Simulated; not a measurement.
# CaSb2 (P2_1/m): a series of runs

One crystal, CaSb2, is run at these levels: LDA, PBEsol, r2SCAN; tasks: band structure.

Everything below comes from runs of the program. Logs are shortened: lines on timing, memory, paths and dates and some standing lists are left out, and cuts for length are marked.

### Step 1. The crystal as given

It takes space group P2_1/m (No. 11, monoclinic). The conventional cell has a = 4.697 Å, b = 4.271 Å, c = 9.001 Å, α = 90.00°, β = 103.03°, γ = 90.00°. Sb (site symmetry m) has 2 Sb at 2.96 Å and 4 Ca at 3.28 Å as nearest neighbours. Sb (site symmetry m) has 2 Sb at 2.91 Å and 2 Ca at 3.30 to 3.35 Å as nearest neighbours. Around Ca (site symmetry m) lie 10 Sb at 3.28 to 3.73 Å.

The cell is a database's computed one.

### Step 2. Band structure, LDA

Input file input.yaml:

```yaml
crystal:
  lattice:
    - [4.6967320623, 0.0, 0.0]
    - [0.0, 4.27080391, 0.0]
    - [-2.0292980619, 0.0, 8.7693030101]
  atoms:
    - { symbol: Sb, position: [0.9500104, 0.75, 0.38302829] }
    - { symbol: Sb, position: [0.0499896, 0.25, 0.61697171] }
    - { symbol: Sb, position: [0.19960833, 0.75, 0.98052686] }
    - { symbol: Sb, position: [0.80039167, 0.25, 0.01947314] }
    - { symbol: Ca, position: [0.59071235, 0.75, 0.71221754] }
    - { symbol: Ca, position: [0.40928765, 0.25, 0.28778246] }
hamiltonian:
  xc: lda
  pseudopotentials: { kind: paw }
kpoints:
  mp_grid: { grid: [6, 6, 3] }
  band_path:
    path:
      - [[0.0, 0.0, 0.0], [0.0, 0.0, 0.5], [-0.4648051293, 0.0, 0.7008264758], [-0.5, 0.0, 0.5], [-0.5, 0.5, 0.5], [-0.5351948707, 0.5, 0.2991735242], [-0.5, 0.5, 0.0], [-0.5, 0.0, 0.0], [-0.5351948707, 0.0, 0.2991735242]]
      - [[-0.4648051293, 0.5, 0.7008264758], [0.0, 0.5, 0.5], [0.0, 0.5, 0.0]]
      - [[0.0, 0.0, 0.5], [0.0, 0.5, 0.5]]
    npoints: 14
scf:
  occupations: { method: fermi_dirac, width: 0.05 }
  n_extra_bands: 15
output:
  forces: true
  stress: true
  eigenvalues: true
  fatbands: true
```

Potentials or basis: built-in PAW.

Run with:

```bash
> dft run input.yaml --threads 2 --pin off --max-ram 5632MiB --backend cpu --events-out ev --progress --plain --runs-dir out
```

Standard output:

```text
Warning: RAYON_NUM_THREADS=2 ignored (pool sized by the plan → 2); use --threads N
scf.n_extra_bands = 15 over 40 filled bands (N_el = 80.0): the run solves 55 bands
Engine: dft, aarch64-unknown-linux-gnu
Pseudopotentials: kind: paw
Pseudopotential: Sb, paw, valence charge 15, recommended cutoff 420 eV (normal), Sb.paw
Pseudopotential: Ca, paw, valence charge 10, recommended cutoff 420 eV (normal), Ca.paw
Functional definition: SPW92
  exchange = slater_x
  correlation = pw_c
Crystal: 6 atoms, lattice volume = 175.902 Å³
Basis set: ecut = 420 eV, 3437 PW (Γ)
Bands: 55, of which v1, the nominal top of the filled ones, is band 40 counted from 1 (39 counted from 0)
Symmetry: 4 space group operations
Space group: P21/m (ITA 11), of the structure as read, at distance tolerance 5.6e-5 Å
k-points: 40 of 108
Non-local potential: Sb, projectors of the file, l = 0: 2, l = 1: 2, l = 2: 2, l = 3: 2
Non-local potential: Ca, projectors of the file, l = 0: 3, l = 1: 2, l = 2: 2
PAW form: soft (Blöchl's): semilocal exchange-correlation on the pseudo side does not see the compensation charge
PAW frozen core: Sb, regenerated for the run's functional, and the local potential with it (the file was generated under x = pbe(κ = 0.804, μ = 0.2195149727645171), c = pbe(β = 0.06672455060314922))
PAW frozen core: Ca, regenerated for the run's functional, and the local potential with it (the file was generated under x = pbe(κ = 0.804, μ = 0.2195149727645171), c = pbe(β = 0.06672455060314922))
PAW one-centre angular grid: Sb, 590 points (default); XC on 64 Gauss nodes
PAW one-centre angular grid: Ca, 110 points (default); XC on 64 Gauss nodes
Initial density: superposition of atomic densities (neutral atoms: chi_scale 0, normalization atom), corrected by the library's trained network
Initial wavefunctions: pseudopotential atomic-orbital guess
Functional: x = slater, c = lda
SCF iter   1: F=—  HF=-28892.479007 eV  |F-HF|=—  |Δ(HF+E_count)|=         —  Δρ=6.27e-3  dr2=3.49e-2  ethr=1.77e-3  ⟨swp⟩=9.4  Hψ=11344  notcnv=0  defer=38
preconditioner: auto → Kerker (q_TF=auto, 2.393 Å⁻¹)  [metal: Δε(μ)=0.061 eV  Ē_g=7.842 eV  σ=0.050 eV  W_gap=0.27  n_scr=44 (ndim 8)  ℏωp=13.7 eV  f_vac=0.000  D(μ)=1.05/eV (n_scr^D=2)]
SCF iter   2: F=—  HF=-28892.473142 eV  |F-HF|=—  |Δ(HF+E_count)|=   5.86e-3  Δρ=3.08e-3  dr2=8.59e-3  ethr=4.36e-5  ⟨swp⟩=2.2  Hψ=3601  notcnv=0  defer=267
SCF iter   3: F=—  HF=-28892.470940 eV  |F-HF|=—  |Δ(HF+E_count)|=   2.20e-3  Δρ=5.86e-4  dr2=6.56e-4  ethr=1.07e-5  ⟨swp⟩=3.0  Hψ=3466  notcnv=0  defer=267
SCF iter   4: F=—  HF=-28892.470843 eV  |F-HF|=—  |Δ(HF+E_count)|=   9.78e-5  Δρ=1.28e-4  dr2=8.40e-5  ethr=8.20e-7  ⟨swp⟩=2.0  Hψ=2413  notcnv=0  defer=267
SCF iter   5: F=—  HF=-28892.470825 eV  |F-HF|=—  |Δ(HF+E_count)|=   1.75e-5  Δρ=5.56e-5  dr2=2.35e-5  ethr=1.05e-7  ⟨swp⟩=2.0  Hψ=2040  notcnv=0  defer=267
SCF iter   6: F=—  HF=-28892.470820 eV  |F-HF|=—  |Δ(HF+E_count)|=   4.69e-6  Δρ=1.92e-5  dr2=3.90e-6  ethr=2.93e-8  ⟨swp⟩=2.7  Hψ=3182  notcnv=0  defer=267
SCF iter   7: F=—  HF=-28892.470820 eV  |F-HF|=—  |Δ(HF+E_count)|=   8.60e-7  Δρ=6.83e-6  dr2=3.00e-7  ethr=4.88e-9  ⟨swp⟩=2.2  Hψ=2511  notcnv=0  defer=267
SCF iter   8: F=-28892.470820 eV  HF=-28892.470820 eV  |F-HF|=9.76e-9  |Δ(HF+E_count)|=   5.58e-8  Δρ=2.61e-6  dr2=1.71e-8  ethr=1.25e-10  ⟨swp⟩=10.6  Hψ=9584  notcnv=0
SCF 1 converged in 8 iterations: F = -28892.470820 eV  dr2 = 1.71e-8
NSCF: frozen V_eff on 157 k-points
SCF converged after 8 iterations
Free energy (F): -28892.470820 eV
Harris-Foulkes:  -28892.470820 eV  (|F-HF|=9.76e-9)
Internal energy: -28892.461695 eV  (E = F + TS)
E sigma→0 (E₀):  -28892.466257 eV
Entropy (-TS):   -0.009124 eV (-1.521 meV/atom)
Fermi energy:    9.262742 eV
--- Per-component energies (eV) ---
  E_band       = -965.118429
  E_kinetic    = 1389.409422
  E_local      = -7951.003391  (includes V_loc(G=0)·N_el)
  E_nonlocal   = 1599.820151
  E_hartree    = 3421.431923
  E_xc         = -822.987704
  E_vxc        = -730.782405  (∫ρ·V_xc dr)
  E_paw        = -19340.075198  (= ΣΔE_a)
  E_vpaw       = -2115.428147  (= ΣTr[D̂ρ^β])
  E_aug_tail   = -0.000019  (compensation charges beyond the density's cutoff)
  E_ewald      = -7191.858506
  E_core_change = 2.801626  (= ΣΔE_core)
  E_smearing   = -0.009124  (= −TS)
  E_closure    = -0.000000  (closes the sum)
  Σ components = -28892.470820   (vs F -28892.470820, Δ=0.00e0)
--- Forces (eV/Å), atoms counted from 1 ---
  atom   1  Sb     0.00061038    -0.00000000    -0.02650077
  atom   2  Sb    -0.00061038     0.00000000     0.02650077
  atom   3  Sb     0.18022906     0.00000000    -0.00759085
  atom   4  Sb    -0.18022906    -0.00000000     0.00759085
  atom   5  Ca     0.01024571     0.00000000     0.00348251
  atom   6  Ca    -0.01024571    -0.00000000    -0.00348251
  max |Σ_I F_I| component: 0.00e0 eV/Å
--- Stress (GPa, compression-positive) ---
       -3.410682      -0.000000      -0.115751
       -0.000000      -3.477481       0.000000
       -0.115751       0.000000      -3.631959
  P = ⅓ Tr σ = -3.5067 GPa (-35.067 kbar)
--- Band table (eV; the first three rows and the last of 40) ---
  k-point 0: bands = ["-31.8682", "-31.8667", "-19.8581", "-19.8276", "-19.7964", "-19.7469", "-19.7114", "-19.6604", "-19.6495", "-19.6472", "-19.6442", "-19.6223", "-19.6203", "-19.6109", "-19.6096", "-19.6055", "-19.6016", "-19.5712", "-19.5694", "-19.5618", "-19.5475", "-19.5124", "-13.1727", "-13.1440", "-13.1402", "-13.1365", "-13.0924", "-13.0858", "-2.4959", "-1.6879", "0.8611", "2.7137", "5.9691", "6.0300", "6.4758", "6.8033", "6.8500", "7.0567", "8.7023", "9.5320", "9.6424", "10.3399", "10.3720", "10.4934", "11.4688", "11.6689", "11.9430", "12.1836", "12.2597", "12.7094", "12.7673", "12.7854", "12.9874", "13.1237", "13.2867"]
  k-point 1: bands = ["-31.8682", "-31.8668", "-19.8581", "-19.8276", "-19.7964", "-19.7471", "-19.7113", "-19.6599", "-19.6494", "-19.6470", "-19.6442", "-19.6222", "-19.6209", "-19.6123", "-19.6096", "-19.6042", "-19.6019", "-19.5711", "-19.5694", "-19.5619", "-19.5472", "-19.5125", "-13.1698", "-13.1469", "-13.1409", "-13.1359", "-13.0920", "-13.0862", "-2.3675", "-1.9104", "1.1362", "2.6330", "5.1906", "5.9846", "6.5439", "6.8742", "6.9525", "7.8138", "8.5784", "9.4746", "9.5105", "10.3558", "10.5160", "10.7851", "11.4456", "11.9180", "12.0061", "12.0730", "12.2166", "12.4363", "12.7473", "12.8570", "12.9852", "13.1936", "13.4700"]
  k-point 2: bands = ["-31.8677", "-31.8664", "-19.8480", "-19.8147", "-19.7897", "-19.7378", "-19.7163", "-19.6854", "-19.6532", "-19.6512", "-19.6484", "-19.6215", "-19.6154", "-19.6101", "-19.6097", "-19.6063", "-19.6044", "-19.5705", "-19.5652", "-19.5604", "-19.5492", "-19.5154", "-13.1698", "-13.1450", "-13.1382", "-13.1350", "-13.1010", "-13.0955", "-2.2741", "-1.4867", "0.8704", "2.1122", "5.1893", "6.1876", "6.5880", "6.8267", "6.9350", "7.1248", "8.1275", "9.1969", "9.9228", "10.4453", "10.6604", "10.7994", "11.5323", "11.6779", "11.7174", "12.1026", "12.3648", "12.5778", "12.6115", "12.9090", "13.0703", "13.6441", "13.6832"]
  k-point 39: bands = ["-31.8655", "-31.8655", "-19.7779", "-19.7779", "-19.7498", "-19.7498", "-19.7338", "-19.7338", "-19.6864", "-19.6864", "-19.6536", "-19.6536", "-19.6202", "-19.6202", "-19.6065", "-19.6065", "-19.5657", "-19.5657", "-19.5607", "-19.5607", "-19.5272", "-19.5272", "-13.1529", "-13.1529", "-13.1500", "-13.1500", "-13.1206", "-13.1206", "-0.2041", "-0.2041", "0.0956", "0.0956", "4.4253", "4.4253", "5.6945", "5.6945", "6.4476", "6.4476", "7.5160", "7.5160", "10.3152", "10.3152", "11.6689", "11.6689", "12.2412", "12.2412", "12.6832", "12.6832", "13.1482", "13.1482", "13.4232", "13.4232", "13.7695", "13.7695", "14.1715"]
```

Run time: 53 s. Hardware: 2 threads of Arm Neoverse V2, shared host; peak memory 0.87 GiB.

What came out:

```yaml
Free_energy: -28892.4708 eV
Pressure: -3.5 GPa
Largest_force: 0.180 eV/Å
Band_gap_on_the_k_mesh: none (metal or under the smearing width)
```

Forces in eV/Å, atoms in the order of the input:
```
Sb   0.001  0.000 -0.027
Sb  -0.001  0.000  0.027
Sb   0.180  0.000 -0.008
Sb  -0.180  0.000  0.008
Ca   0.010  0.000  0.003
Ca  -0.010  0.000 -0.003
```

Levels at the corners of the path, in eV from the Fermi level:
```tsv
point	band 38	band 39	band 40	band 41	band 42	band 43
Γ	-2.21	-0.56	0.27	0.38	1.08	1.11
Y	-1.01	-0.99	0.20	0.58	0.66	1.32
H	-1.26	-1.03	0.12	0.23	0.23	0.76
C	-1.61	-1.02	0.03	0.49	0.54	0.62
E	-2.80	-1.86	-1.86	1.23	1.23	2.25
M1	-2.81	-1.73	-1.73	0.99	0.99	2.47
A	-2.74	-1.54	-1.54	0.96	0.96	1.93
X	-1.50	-0.60	-0.32	-0.15	0.66	0.74
H1	-1.26	-1.03	0.12	0.23	0.23	0.76
M	-2.81	-1.73	-1.73	0.99	0.99	2.47
D	-1.78	-1.54	-1.54	-0.09	-0.09	1.82
Z	-1.46	-1.04	-1.04	-0.08	-0.08	0.23
Y	-1.01	-0.99	0.20	0.58	0.66	1.32
D	-1.78	-1.54	-1.54	-0.09	-0.09	1.82
```

Caveat: spin-orbit coupling is left out, which moves the levels of the heavy elements; the PAW data sets come from PBE, with cores solved anew for the run's functional, which leaves a small shift of forces and pressure.

### Step 3. Band structure, PBEsol

Edit input.yaml of step 2 so:

```diff
@@ -13,3 +13,3 @@
 hamiltonian:
-  xc: lda
+  xc: pbesol
   pseudopotentials: { kind: paw }
@@ -30,2 +30,2 @@
   eigenvalues: true
-  fatbands: true
+  fatbands: false
```

Potentials or basis: built-in PAW.

Run with:

```bash
> dft run input.yaml --threads 2 --pin off --max-ram 5632MiB --backend cpu --events-out ev --progress --plain --runs-dir out
```

Standard output:

```text
Warning: RAYON_NUM_THREADS=2 ignored (pool sized by the plan → 2); use --threads N
scf.n_extra_bands = 15 over 40 filled bands (N_el = 80.0): the run solves 55 bands
Engine: dft, aarch64-unknown-linux-gnu
Pseudopotentials: kind: paw
Pseudopotential: Sb, paw, valence charge 15, recommended cutoff 420 eV (normal), Sb.paw
Pseudopotential: Ca, paw, valence charge 10, recommended cutoff 420 eV (normal), Ca.paw
Functional definition: PBEsol
  exchange = pbesol_x
[... 59 lines left out ...]
  max |Σ_I F_I| component: 0.00e0 eV/Å
--- Stress (GPa, compression-positive) ---
       -1.729250      -0.000000      -0.110880
       -0.000000      -1.879189       0.000000
       -0.110880       0.000000      -2.296926
  P = ⅓ Tr σ = -1.9685 GPa (-19.685 kbar)
--- Band table (eV; the first three rows and the last of 40) ---
  k-point 0: bands = ["-31.8863", "-31.8849", "-19.7241", "-19.6954", "-19.6636", "-19.6161", "-19.5788", "-19.5274", "-19.5150", "-19.5138", "-19.5132", "-19.4895", "-19.4873", "-19.4771", "-19.4752", "-19.4748", "-19.4704", "-19.4406", "-19.4385", "-19.4313", "-19.4128", "-19.3816", "-13.0301", "-13.0019", "-12.9977", "-12.9941", "-12.9507", "-12.9442", "-2.2981", "-1.4804", "1.0828", "2.9868", "6.1209", "6.1969", "6.6332", "6.9682", "6.9994", "7.2208", "8.8720", "9.6943", "9.8188", "10.5213", "10.5310", "10.6834", "11.6823", "11.8620", "12.1857", "12.4397", "12.5072", "12.9560", "13.0296", "13.0564", "13.2102", "13.3815", "13.5390"]
  k-point 1: bands = ["-31.8862", "-31.8849", "-19.7242", "-19.6954", "-19.6635", "-19.6163", "-19.5787", "-19.5269", "-19.5150", "-19.5138", "-19.5130", "-19.4901", "-19.4872", "-19.4792", "-19.4752", "-19.4728", "-19.4707", "-19.4405", "-19.4385", "-19.4313", "-19.4125", "-19.3817", "-13.0273", "-13.0047", "-12.9984", "-12.9935", "-12.9503", "-12.9446", "-2.1683", "-1.7068", "1.3700", "2.9009", "5.3369", "6.1358", "6.7033", "7.0257", "7.1132", "7.9928", "8.7482", "9.6501", "9.6840", "10.5436", "10.7062", "10.9537", "11.6665", "12.1591", "12.2470", "12.2520", "12.4746", "12.6885", "12.9567", "13.1081", "13.2357", "13.4701", "13.7197"]
  k-point 2: bands = ["-31.8858", "-31.8846", "-19.7141", "-19.6827", "-19.6569", "-19.6070", "-19.5837", "-19.5520", "-19.5227", "-19.5168", "-19.5145", "-19.4906", "-19.4843", "-19.4776", "-19.4758", "-19.4737", "-19.4699", "-19.4399", "-19.4343", "-19.4299", "-19.4146", "-19.3846", "-13.0273", "-13.0029", "-12.9958", "-12.9926", "-12.9592", "-12.9538", "-2.0752", "-1.2776", "1.0977", "2.3665", "5.3448", "6.3403", "6.7535", "6.9919", "7.0862", "7.2788", "8.2865", "9.3788", "10.1161", "10.6424", "10.8463", "11.0006", "11.7526", "11.8779", "11.9295", "12.3291", "12.6097", "12.7599", "12.8639", "13.1614", "13.3268", "13.9086", "13.9256"]
  k-point 39: bands = ["-31.8837", "-31.8837", "-19.6441", "-19.6441", "-19.6171", "-19.6171", "-19.6021", "-19.6021", "-19.5557", "-19.5557", "-19.5194", "-19.5194", "-19.4894", "-19.4894", "-19.4724", "-19.4724", "-19.4323", "-19.4323", "-19.4289", "-19.4289", "-19.3964", "-19.3964", "-13.0106", "-13.0106", "-13.0075", "-13.0075", "-12.9785", "-12.9785", "0.0206", "0.0206", "0.3258", "0.3258", "4.5649", "4.5649", "5.8458", "5.8458", "6.5845", "6.5845", "7.6730", "7.6730", "10.4907", "10.4907", "11.8789", "11.8789", "12.4715", "12.4715", "12.9455", "12.9455", "13.4309", "13.4309", "13.6933", "13.6933", "13.9874", "13.9874", "14.4328"]
```

bands.tsv:

```text
[... 181 lines left out ...]
```

It took 36 s on 2 threads of Arm Neoverse V2, shared host; peak memory 0.88 GiB.

Results:

```
Free energy            : -29223.6768 eV
Pressure               : -2.0 GPa
Largest force          : 0.270 eV/Å
Band gap on the k mesh : none (metal or under the smearing width)
```

Forces on the atoms (eV/Å):
```
Sb   0.002  0.000 -0.092
Sb  -0.002  0.000  0.092
Sb   0.270  0.000 -0.004
Sb  -0.270  0.000  0.004
Ca   0.004  0.000 -0.036
Ca  -0.004  0.000  0.036
```

Levels at the corners of the path, in eV from the Fermi level:
```csv
point,band 38,band 39,band 40,band 41,band 42,band 43
Γ,-2.22,-0.57,0.25,0.37,1.08,1.09
Y,-1.01,-1.00,0.18,0.57,0.68,1.33
H,-1.27,-1.03,0.13,0.23,0.24,0.78
C,-1.64,-1.02,0.04,0.48,0.57,0.60
E,-2.84,-1.89,-1.89,1.23,1.23,2.26
M1,-2.85,-1.76,-1.76,0.98,0.98,2.50
A,-2.78,-1.56,-1.56,0.95,0.95,1.93
X,-1.51,-0.60,-0.31,-0.14,0.64,0.75
H1,-1.27,-1.03,0.13,0.23,0.24,0.78
M,-2.85,-1.76,-1.76,0.98,0.98,2.50
D,-1.80,-1.55,-1.55,-0.10,-0.10,1.84
Z,-1.47,-1.05,-1.05,-0.08,-0.08,0.22
Y,-1.01,-1.00,0.18,0.57,0.68,1.33
D,-1.80,-1.55,-1.55,-0.10,-0.10,1.84
```

Caveat: spin-orbit coupling is left out, which moves the levels of the heavy elements; the PAW data sets come from PBE, with cores solved anew for the run's functional, which leaves a small shift of forces and pressure.

### Step 4. Band structure, r2SCAN

Edit input.yaml of step 3 so:

```diff
@@ -13,3 +13,3 @@
 hamiltonian:
-  xc: pbesol
+  xc: r2scan
   pseudopotentials: { kind: paw }
```

Run with:

```bash
> dft run input.yaml --threads 2 --pin off --max-ram 5632MiB --backend cpu --events-out ev --progress --plain --runs-dir out
```

Run time: 63 s. Hardware: 2 threads of Arm Neoverse V2, shared host; peak memory 1.3 GiB.

It converged, with:

```
Free energy            : -29644.1812 eV
Pressure               : -0.3 GPa
Largest force          : 0.103 eV/Å
Band gap on the k mesh : none (metal or under the smearing width)
```

Forces in eV/Å, atoms in the order of the input:
```
Sb  -0.001  0.000  0.084
Sb   0.001  0.000 -0.084
Sb   0.097  0.000  0.032
Sb  -0.097  0.000 -0.032
Ca  -0.003  0.000  0.006
Ca   0.003  0.000 -0.006
```

Stress tensor (GPa, compression positive):
```
-0.16  0.00 -0.09
 0.00 -0.41  0.00
-0.09  0.00 -0.25
```

Levels at the corners of the path, in eV from the Fermi level:
| point | band 37 | band 38 | band 39 | band 40 | band 41 | band 42 | band 43 | band 44 |
| --- | --- | --- | --- | --- | --- | --- | --- | --- |
| Γ | -2.68 | -2.50 | -0.61 | 0.21 | 0.33 | 1.02 | 1.23 | 1.50 |
| Y | -2.68 | -1.13 | -1.04 | 0.04 | 0.74 | 0.82 | 1.28 | 1.71 |
| H | -1.96 | -1.42 | -1.10 | 0.18 | 0.18 | 0.24 | 0.75 | 0.91 |
| C | -2.03 | -1.78 | -1.08 | 0.04 | 0.43 | 0.53 | 0.64 | 0.70 |
| E | -3.13 | -3.13 | -2.08 | -2.08 | 1.37 | 1.37 | 2.57 | 2.57 |
| M1 | -3.13 | -3.13 | -1.96 | -1.96 | 1.14 | 1.14 | 2.77 | 2.77 |
| A | -3.06 | -3.06 | -1.75 | -1.75 | 1.07 | 1.07 | 2.21 | 2.21 |
| X | -2.20 | -1.74 | -0.69 | -0.21 | -0.18 | 0.67 | 0.74 | 0.91 |
| H1 | -1.96 | -1.42 | -1.10 | 0.18 | 0.18 | 0.24 | 0.75 | 0.91 |
| M | -3.13 | -3.13 | -1.96 | -1.96 | 1.14 | 1.14 | 2.77 | 2.77 |
| D | -2.01 | -2.01 | -1.78 | -1.78 | -0.04 | -0.04 | 1.96 | 1.96 |
| Z | -1.69 | -1.69 | -1.25 | -1.25 | 0.02 | 0.02 | 0.27 | 0.27 |
| Y | -2.68 | -1.13 | -1.04 | 0.04 | 0.74 | 0.82 | 1.28 | 1.71 |
| D | -2.01 | -2.01 | -1.78 | -1.78 | -0.04 | -0.04 | 1.96 | 1.96 |

Caveat: spin-orbit coupling is left out, which moves the levels of the heavy elements; the PAW data sets come from PBE, with cores solved anew for the run's functional, which leaves a small shift of forces and pressure.

### Step 5. Summary

| level | cutoff (eV) | gap on the mesh (eV) | pressure (GPa) | largest force (eV/Å) |
| --- | --- | --- | --- | --- |
| LDA | 420 | none | -3.5 | 0.18 |
| PBEsol | 420 | none | -2.0 | 0.27 |
| r2SCAN | 500 | none | -0.3 | 0.10 |

Alike in all rows: task band structure; potentials or basis built-in PAW; no spin polarisation; cell as given; k mesh 6 × 6 × 3; smearing fermi-dirac 0.05 eV.

Every run on the cell as given and a fine mesh finds a metal. The pressure there spans -3.5 GPa (LDA) to -0.3 GPa (r2SCAN); a positive pressure means that this level wants a larger cell, a negative one a smaller.

Caveats: spin-orbit coupling is left out, which moves the levels of the heavy elements; the PAW data sets come from PBE, with cores solved anew for the run's functional, which leaves a small shift of forces and pressure.

Total energies depend on the potentials used, so only differences within one code and one set of settings carry meaning.
